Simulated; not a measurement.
Runs of the program on RbBr. Symmetry: Pm-3m, No. 221, cubic system. Conventional cell: a = 4.126 Å, b = 4.126 Å, c = 4.126 Å, α = 90.00°, β = 90.00°, γ = 90.00°. Around Rb (site symmetry m-3m) lie 8 Br at 3.57 Å. Around Br (site symmetry m-3m) lie 8 Rb at 3.57 Å. The cell comes from a database or a generator and needn't be the stable form of this composition.

| level | cutoff (eV) | gap on the mesh (eV) | pressure (GPa) | relaxed volume (Å³/atom) |
| --- | --- | --- | --- | --- |
| r2SCAN | 500 | (c) | 0.0 | 35.12 |
| PBE | 420 | 3.95 | 0.0 | 36.86 |
| LDA | 420 | 4.14 | 0.0 | 31.22 |
| revPBE | 420 | (a) | 0.0 | 40.51 |
| RPBE | 420 | 3.93 | 0.0 | 41.23 |
| PBEsol | 420 | (b) | 0.0 | 33.71 |
| BLYP | 420 | (d) | 0.0 | 39.62 |

Alike in all rows: task relaxation of cell and atoms; potentials or basis built-in PAW; no spin polarisation; cell relaxed; k mesh 7 × 7 × 7; smearing fermi-dirac 0.05 eV.

Task: Estimate the missing entries.

Result: (a) 3.94; (b) 4.07; (c) 4.85; (d) 3.74.

Caveats: odd divisions of the mesh miss points on the zone boundary, where band edges often lie, so the gap on the mesh can be too wide; the plane-wave basis is chosen anew once the cell has moved, so the energies of steps on either side of that aren't comparable; the PAW data sets come from PBE, with cores solved anew for the run's functional, which leaves a small shift of forces and pressure (some runs); the volume moved by over 15 % (some runs).

A k mesh can miss the band edges, and the runs leave out spin-orbit coupling on Br, Rb.

Wall times with 2 atoms in the input: PBEsol cell relaxation, 2.4 s; PBE cell relaxation, 2.6 s; r2SCAN cell relaxation, 3.1 s; BLYP cell relaxation, 3.1 s; revPBE cell relaxation, 3.1 s; LDA cell relaxation, 3.3 s; RPBE cell relaxation, 3.4 s. They ran on 2 threads of Arm Neoverse V2. This isn't a like-for-like benchmark. The hosts were shared, and the program was a development build.
